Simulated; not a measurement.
# TeO₂: do the settings matter for the field gradients?

Cell: an entry of the Crystallography Open Database (COD), taken as it stands.

```cif
data_TeO2
_symmetry_space_group_name_H-M 'P4_12_12'
_symmetry_Int_Tables_number 92
_cell_length_a 4.8082
_cell_length_b 4.8082
_cell_length_c 7.6120
_cell_angle_alpha 90.000
_cell_angle_beta 90.000
_cell_angle_gamma 90.000
loop_
_atom_site_label
_atom_site_type_symbol
_atom_site_symmetry_multiplicity
_atom_site_Wyckoff_symbol
_atom_site_fract_x
_atom_site_fract_y
_atom_site_fract_z
Te Te 4 a 0.0268 0.0268 0.0000
O O 8 b 0.1386 0.2576 0.1862
```

One atom of each set is listed.

Reference run. Method: Kohn–Sham DFT, PBE, plane waves and PAW, scalar-relativistic, 420 eV cutoff, Γ-centred 4×4×3 k-points, Fermi–Dirac smearing 0.02 eV.

Q: The input is changed as follows: `total_charge`: not typed → -1; `scf.mixing.algorithm`: not typed → msr1; `scf.mixing.beta`: not typed → 0.05; `scf.mixing.ndim`: not typed → 4. What happens to V_zz (10²¹ V/m²) and η?

A: 

```csv
site,V_zz reference,η reference,V_zz changed,η changed
Te,-46.6,0.40,-35.1,0.72
O,12.16,0.45,12.06,0.45
```

The largest change of V_zz is on Te, from -46.6 to -35.1. In per cent, |V_zz| changes by -25 on Te, -1 on O (all sites that start above 2). Where |V_zz| stays above 0.1, η moves most on Te, from 0.40 to 0.72. The changed cell holds a charge of -1 on a uniform background, so it isn't the neutral crystal. It has an odd number of electrons and no spin polarisation, so the extra carrier is shared by both spins and spread out, where a real one carries spin and can localise. At these positions the changed run has forces up to 2.1 eV/Å, so its atoms aren't at their own equilibrium. The gap no longer holds the Fermi energy in the changed run, so its gradients also hang on the k-mesh and the smearing. SCF iterations: 7 and 10.

On the reference run: The calculated pressure of 8 GPa (PBE) comes partly from the unrelaxed atoms: it is 3.0 GPa once they are relaxed in the same cell. The largest force is 1.0 eV/Å, so the atoms aren't at the calculated equilibrium and relaxing them would move these values. Without spin–orbit coupling the gradients at and beside Te can be off by some per cent, at some sites by more.

Cost: 3 timed runs behind this (inputs of 12 atoms) took 15 to 33 s of wall time each, on one thread of Intel Xeon Platinum 8375C (Ice Lake). Launch command: `dft run input.yaml --threads 1 --pin off --max-ram 2560MiB --backend cpu --events-out ev --progress --plain --runs-dir out`. The hosts were shared, and the program was a development build.
